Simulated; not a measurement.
**Lu₂SiO₅: Electric field gradients**

The cell is an entry of the Crystallography Open Database (COD), ions relaxed with PBE at fixed cell.

```cif
data_structure
_symmetry_space_group_name_H-M 'P 1'
_symmetry_Int_Tables_number 1
_cell_length_a 8.9870
_cell_length_b 6.7060
_cell_length_c 6.5951
_cell_angle_alpha 90.000
_cell_angle_beta 104.180
_cell_angle_gamma 90.000
_cell_volume 385.36
loop_
_atom_site_label
_atom_site_type_symbol
_atom_site_fract_x
_atom_site_fract_y
_atom_site_fract_z
_atom_site_occupancy
Lu1 Lu 0.52989 0.62261 0.23060 1
Lu2 Lu 0.47011 0.12261 0.26940 1
Lu3 Lu 0.47011 0.37739 0.76940 1
Lu4 Lu 0.52989 0.87739 0.73060 1
Lu5 Lu 0.13547 0.13979 0.46552 1
Lu6 Lu 0.86453 0.63979 0.03448 1
Lu7 Lu 0.86453 0.86021 0.53448 1
Lu8 Lu 0.13547 0.36021 0.96552 1
Si9 Si 0.20102 0.59386 0.48428 1
Si10 Si 0.79898 0.09386 0.01572 1
Si11 Si 0.79898 0.40614 0.51572 1
Si12 Si 0.20102 0.90614 0.98428 1
O13 O 0.10345 0.79354 0.49026 1
O14 O 0.89655 0.29354 0.00974 1
O15 O 0.89655 0.20646 0.50974 1
O16 O 0.10345 0.70646 0.99026 1
O17 O 0.21150 0.43455 0.68096 1
O18 O 0.78850 0.93455 0.81904 1
O19 O 0.78850 0.56545 0.31904 1
O20 O 0.21150 0.06545 0.18096 1
O21 O 0.38661 0.64104 0.51171 1
O22 O 0.61339 0.14104 0.98829 1
O23 O 0.61339 0.35896 0.48829 1
O24 O 0.38661 0.85896 0.01171 1
O25 O 0.13045 0.44067 0.29290 1
O26 O 0.86955 0.94067 0.20710 1
O27 O 0.86955 0.55933 0.70710 1
O28 O 0.13045 0.05933 0.79290 1
O29 O 0.38869 0.38062 0.06923 1
O30 O 0.61131 0.88062 0.43077 1
O31 O 0.61131 0.61938 0.93077 1
O32 O 0.38869 0.11938 0.56923 1
```

Atom numbers follow the list; atoms alike are taken as one site, whose name carries the number of the first.

All values are calculated (DFT, PBE, plane waves and PAW, scalar-relativistic, 420 eV cutoff, Γ-centred 3×4×4 k-points, Fermi–Dirac smearing 0.02 eV), not measured.

Conventions: |V_zz| ≥ |V_yy| ≥ |V_xx|, η = (V_xx − V_yy)/V_zz, C_Q = eQV_zz/h. ν_Q = 3|C_Q|/[2I(2I − 1)].

176Lu: I = 7, Q = 4970 mb; ¹⁷O: I = 5/2, Q = -25.58 mb. Q values from Pyykkö, Mol. Phys. 116, 1328 (2018).

| site | atoms (order as listed) | first shell | C_Q (MHz) | η | ν_Q (MHz) |
| --- | --- | --- | --- | --- | --- |
| Lu1 | 1, 2, 3, 4 | 7 O at 2.17–2.51 Å | -3249 | 0.20 | 53.6 |
| Lu5 | 5, 6, 7, 8 | 7 O at 2.21–2.43 Å | -2386 | 0.99 | 39.3 |
| O13 | 13, 14, 15, 16 | 1 Si at 1.61 Å, 2 Lu at 2.28–2.35 Å | -3.67 | 0.57 | 0.551 |
| O17 | 17, 18, 19, 20 | 1 Si at 1.67 Å, 3 Lu at 2.21–2.43 Å | -2.35 | 0.25 | 0.353 |
| O21 | 21, 22, 23, 24 | 1 Si at 1.66 Å; also 3 Lu at 2.31–2.51 Å | -2.36 | 0.64 | 0.353 |
| O25 | 25, 26, 27, 28 | 1 Si at 1.63 Å, 2 Lu at 2.24–2.31 Å; also 1 Lu at 2.90 Å | -2.77 | 0.23 | 0.415 |
| O29 | 29, 30, 31, 32 | 4 Lu at 2.17–2.27 Å | -0.634 | 0.84 | 0.095 |

At O13, O17 and O25 V_zz points along its shortest bond, to Si (within 11°) in each case.

Si has no stable isotope with a ground-state quadrupole moment in the table, so these sites are left out.

At this cell the principal stresses reach 5 GPa in size with PBE, which can matter for small gradients. Without spin–orbit coupling the gradients at and beside Lu can be off by some per cent, at some sites by more. Where η is near 1 the sign of V_zz means little.

The relaxation (6 steps) took 3.3 min of wall time (13 min of CPU time) and 2.7 GiB at its peak, on 4 threads of Intel Xeon 6975P-C (Granite Rapids) (x86_64; 4 cores open to the job, memory cap 8.0 GiB, no GPU), a shared host with a load of 0.5 a core.
